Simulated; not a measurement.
## BP: a jump of Na

The calculation used DFT PBE, scalar-relativistic, plane waves, PAW. (420 eV cutoff, 2×2×2 k-mesh, shifted by half a step, Gaussian smearing of 0.02 eV, no spin polarisation)

In a supercell of 32 host sites with charge +1, interstitial Na hops to an equivalent place, moving 2.65 Å between the relaxed ends. Climbing-image nudged elastic band at fixed cell with images 0 (start) to 4 (end), the path measured over all atoms, converged to 0.05 eV/Å; the order of the saddle wasn't checked, and the small cell leaves errors of about a tenth of an eV.

Command:

```bash
dft run input.yaml --threads 4 --pin off --max-ram 8192MiB --backend cpu --events-out ev --progress --plain --runs-dir out
```

Input:

```yaml
crystal:
  lattice:
    - [-4.7996152734, 2.7710591701, -5.3056159553]
    - [4.7996152734, -2.7710591701, -5.3056159553]
    - [-3.1997435155, -5.5421183402, 5.3056159553]
  atoms:
    - { symbol: B, position: [0.1723814412, 0.8321737665, 0.5093876385] }
    - { symbol: B, position: [0.662975967, 0.3227486905, 0.4905744068] }
    - { symbol: B, position: [0.2929499679, 0.4616679068, 0.2513452997] }
    - { symbol: B, position: [0.7908048861, 0.9581950045, 0.2516783102] }
    - { symbol: B, position: [0.4072930908, 0.088490855, -7.9774e-06] }
    - { symbol: B, position: [0.9180006852, 0.582503622, -1.70678e-05] }
    - { symbol: B, position: [0.0416128705, 0.210328028, 0.7486691517] }
    - { symbol: B, position: [0.5391298918, 0.7065128142, 0.7483183999] }
    - { symbol: B, position: [0.5823822717, 0.9151417401, 0.4987311481] }
    - { symbol: B, position: [0.0836652118, 0.4164258805, 0.5012918016] }
    - { symbol: B, position: [0.7080065951, 0.542410439, 0.2501053865] }
    - { symbol: B, position: [0.2202698013, 0.0456756498, 0.2621405973] }
    - { symbol: B, position: [0.827883341, 0.178765842, 2.19677e-05] }
    - { symbol: B, position: [0.3354690715, 0.664776904, 1.0000088467] }
    - { symbol: B, position: [0.457899205, 0.2922984164, 0.7498820005] }
    - { symbol: B, position: [0.9581313843, 0.7835141649, 0.7378444103] }
    - { symbol: P, position: [0.9799232186, 0.6418304744, 0.4960940512] }
    - { symbol: P, position: [0.4838151884, 0.1457193572, 0.5038867901] }
    - { symbol: P, position: [0.1091764381, 0.2799076005, 0.2564010518] }
    - { symbol: P, position: [0.6043686157, 0.7709560751, 0.2506965955] }
    - { symbol: P, position: [0.2341100768, 0.8935171, -1.08326e-05] }
    - { symbol: P, position: [0.7269283979, 0.4021227287, -7.3347e-06] }
    - { symbol: P, position: [0.8527877405, 0.0235083498, 0.7436187969] }
    - { symbol: P, position: [0.3536799196, 0.5202654237, 0.7493190653] }
    - { symbol: P, position: [0.3985218289, 0.7299752424, 0.5016442695] }
    - { symbol: P, position: [0.8968921679, 0.2283297345, 0.4983691837] }
    - { symbol: P, position: [0.51966233, 0.3563394302, 0.2498009549] }
    - { symbol: P, position: [0.0303214623, 0.8519324809, 0.2672397223] }
    - { symbol: P, position: [0.6287565969, 0.9865068994, 7.3347e-06] }
    - { symbol: P, position: [0.1469641654, 0.4795729163, 1.0000074488] }
    - { symbol: P, position: [0.2698576922, 0.1065299349, 0.7501856544] }
    - { symbol: P, position: [0.7630759362, 0.5846681992, 0.7327252111] }
    - { symbol: Na, position: [0.910738985, 0.9126299056, -1.02184e-05] }
total_charge: 1
basis:
  ecutwfc: 420
  xc_grid: 2
kpoints:
  mp_grid: { grid: [2, 2, 2], shift: [0.5, 0.5, 0.5] }
hamiltonian:
  xc: pbe
scf:
  occupations: { method: gaussian, width: 0.02 }
output:
  forces: true
neb:
  images: 3
  f_tol: 0.05
  max_iterations: 70
  order_check: false
  final_atoms:
    - { symbol: B, position: [0.165134079, 0.8323734102, 0.4987081984] }
    - { symbol: B, position: [0.666410592, 0.3336511236, 0.5012688519] }
    - { symbol: B, position: [0.2956697547, 0.470286974, 0.2621555897] }
    - { symbol: B, position: [0.792416416, 0.9580172045, 0.2501179995] }
    - { symbol: B, position: [0.4287438743, 0.0778613733, -2.19677e-05] }
    - { symbol: B, position: [0.9147680572, 0.5854602248, -8.8467e-06] }
    - { symbol: B, position: [0.0335350525, 0.208129204, 0.7378594027] }
    - { symbol: B, position: [0.5423050525, 0.7079012086, 0.7498946135] }
    - { symbol: B, position: [0.572786128, 0.9129938026, 0.4906123615] }
    - { symbol: B, position: [0.0821742837, 0.4224015602, 0.5094255932] }
    - { symbol: B, position: [0.7116588763, 0.5429437188, 0.2513308483] }
    - { symbol: B, position: [0.2081944142, 0.0408114919, 0.2516816001] }
    - { symbol: B, position: [0.8325206898, 0.168017753, 1.70678e-05] }
    - { symbol: B, position: [0.3384988324, 0.6573010683, 1.0000079774] }
    - { symbol: B, position: [0.4603226071, 0.2916046682, 0.7486547003] }
    - { symbol: B, position: [0.9565166942, 0.7891265758, 0.7483216898] }
    - { symbol: P, position: [0.9799605508, 0.6485229842, 0.5016308163] }
    - { symbol: P, position: [0.4783309729, 0.1468775594, 0.4983557305] }
    - { symbol: P, position: [0.1019429881, 0.2803507251, 0.2672747889] }
    - { symbol: P, position: [0.6063442805, 0.7696720378, 0.2498143456] }
    - { symbol: P, position: [0.2364995647, 0.8787492622, -7.3347e-06] }
    - { symbol: P, position: [0.7295654675, 0.3969567167, -7.4488e-06] }
    - { symbol: P, position: [0.8346927586, 0.01308174, 0.7327602777] }
    - { symbol: P, position: [0.3565384754, 0.5198613751, 0.7501990451] }
    - { symbol: P, position: [0.3957364233, 0.7338291674, 0.5039059488] }
    - { symbol: P, position: [0.8918325671, 0.2299283983, 0.4961132099] }
    - { symbol: P, position: [0.529889553, 0.3591689436, 0.2563812031] }
    - { symbol: P, position: [0.0209463584, 0.8543608543, 0.2506809347] }
    - { symbol: P, position: [0.6521300634, 0.9769357326, 7.3347e-06] }
    - { symbol: P, position: [0.1435279326, 0.4841209094, 1.0000108326] }
    - { symbol: P, position: [0.2735065487, 0.1027753862, 0.7435989482] }
    - { symbol: P, position: [0.7702594796, 0.6036720202, 0.7493034045] }
    - { symbol: Na, position: [1.162640124, 1.1607492034, 1.02184e-05] }
```

Course of the band:

```csv
iteration,largest band force (eV/Å),climbing image,energies over image 0 (eV)
1,5.921,none,0.000 2.550 5.446 2.594 0.000
2,1.731,none,0.000 1.718 3.711 1.700 0.000
3,0.424,2,0.000 1.500 3.287 1.565 0.000
4,0.070,2,0.000 1.510 3.259 1.546 0.000
5,0.023,2,0.000 1.515 3.258 1.544 0.000
```

Final band:

| image | path (Å) | E − E(0) (eV) | Na x (Å) | Na y (Å) | Na z (Å) | force on Na (eV/Å) |
| --- | --- | --- | --- | --- | --- | --- |
| 0 | 0.00 | 0.000 | 0.009 | -0.005 | -9.674 | 0.00 |
| 1 | 0.72 | 1.515 | 0.003 | -0.002 | -10.292 | 3.42 |
| 2 | 1.44 | 3.258 | -0.001 | 0.001 | -10.992 | 0.02 |
| 3 | 2.15 | 1.544 | -0.006 | 0.003 | -11.692 | 3.49 |
| 4 | 2.86 | 0.000 | -0.009 | 0.005 | -12.327 | 0.00 |

Barrier 3.26 eV. The run took 100 s on 4 threads of Intel(R) Xeon(R) Platinum 8259CL CPU @ 2.50GHz (Skylake/Cascade Lake) (shared host), peak memory 1.5 GiB.